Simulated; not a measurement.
Crystal: LaN.

```xyz
4
Lattice="4.4585 0.0000 0.0000 0.0000 4.4585 0.0000 0.0000 0.0000 3.7561" Properties=species:S:1:pos:R:3 pbc="T T T"
La    0.0000    2.2292    2.7739
La    2.2292    0.0000    0.9822
N     0.0000    0.0000    0.0000
N     2.2292    2.2292    0.0000
```

The cell comes from a database or a generator and needn't be the stable form of this composition.

Base run:

```yaml
Program: an electronic-structure code
Functional: PBEsol
Potentials_or_basis: all-electron LAPW, scalar-relativistic
Cutoff: 232 eV (chosen from the basis error)
Basis_error_allowed: 0.002 eV/atom
k_mesh: 6 × 6 × 7
Occupations: fermi-dirac, width 0.05 eV
Spin: no spin polarisation
Hubbard_terms: La f U = 2 eV
```

Its results: band gap on the k mesh 1.49 eV, indirect (least direct gap 1.74 eV); pressure -3.0 GPa; largest force 0.129 eV/Å.

**Question.** The run is repeated on the same cell with these changes: hubbard terms from La f U = 2 eV to none. What comes out?

**Answer.** Band gap on the k mesh 1.63 eV, indirect (least direct gap 1.90 eV); pressure -4.1 GPa; largest force 0.143 eV/Å.

Caveats: spin-orbit coupling is left out, which moves the levels of the heavy elements; an odd mesh through Γ misses points on the zone boundary, where band edges often lie; the density of states is complete only up to the lowest level of the last band computed; U is the effective U less J, on atomic orbitals that reach past the spheres (some runs).

Time and hardware: of two timed runs behind this (inputs of 4 atoms), the shorter took 11 s of wall time and the longer 15 s, on 4 threads of Intel Xeon Platinum 8259CL (Skylake/Cascade Lake). Launch command: `dft run input.yaml --threads 4 --pin off --max-ram 12288MiB --backend cpu --events-out ev --progress --plain --runs-dir out`. The hosts were shared with other jobs. The program was a development build.
